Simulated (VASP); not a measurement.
Set up this calculation in VASP 6.6.1, as the native input.

```yaml
Task: band structure
Functional: PBE
Potentials_or_basis: VASP PAW PBE potentials, release 64 (Ru_pv, Si)
Cutoff: 520 eV
k_mesh: 7 × 7 × 7
Occupations: fermi-dirac, width 0.05 eV
Spin: no spin polarisation
Further_INCAR_settings: ALGO = Fast; EDIFF = 1e-07
```

The structure of SiRu lies in POSCAR:

```
SiRu
1.0
    2.9161240700      0.0000000000      0.0000000000
    0.0000000000      2.9161240700      0.0000000000
    0.0000000000      0.0000000000      2.9161240700
Ru Si
1 1
Direct
    0.0000000000      0.0000000000      0.0000000000
    0.5000000000      0.5000000000      0.5000000000
```

The cell comes from a database or a generator and needn't be the stable form of this composition.

One way to write it, as run:

INCAR

```
SYSTEM = SiRu
PREC = Accurate
ENCUT = 520
EDIFF = 1E-7
ISMEAR = -1
SIGMA = 0.05
LREAL = .FALSE.
LASPH = .TRUE.
NELM = 60
ALGO = Fast
ISIF = 2
LWAVE = .FALSE.
LCHARG = .FALSE.
LMAXMIX = 4
GGA = PE
```

KPOINTS

```
Automatic mesh
0
G
  7 7 7
  0 0 0
```

KPOINTS_OPT

```
path GXMGRX,MR
15
line-mode
reciprocal
 0.0000000000  0.0000000000  0.0000000000  G
 0.0000000000  0.5000000000  0.0000000000  X

 0.0000000000  0.5000000000  0.0000000000  X
 0.5000000000  0.5000000000  0.0000000000  M

 0.5000000000  0.5000000000  0.0000000000  M
 0.0000000000  0.0000000000  0.0000000000  G

 0.0000000000  0.0000000000  0.0000000000  G
 0.5000000000  0.5000000000  0.5000000000  R

 0.5000000000  0.5000000000  0.5000000000  R
 0.0000000000  0.5000000000  0.0000000000  X

 0.5000000000  0.5000000000  0.0000000000  M
 0.5000000000  0.5000000000  0.5000000000  R
```

Potentials or basis: VASP PAW PBE potentials, release 64 (Ru_pv, Si).

Command:

```sh
$ cat potpaw_PBE.64/Ru_pv/POTCAR potpaw_PBE.64/Si/POTCAR > POTCAR
$ mpirun -np 1 vasp_std > vasp.out
```

Results of the run:

```
Pressure                : 6.8 GPa
Band gap along the path : none (metal or under the smearing width)
```

Wall time 7.8 s on 1 thread of Intel(R) Xeon(R) 6975P-C (Granite Rapids) (shared host), peak memory 0.14 GiB.
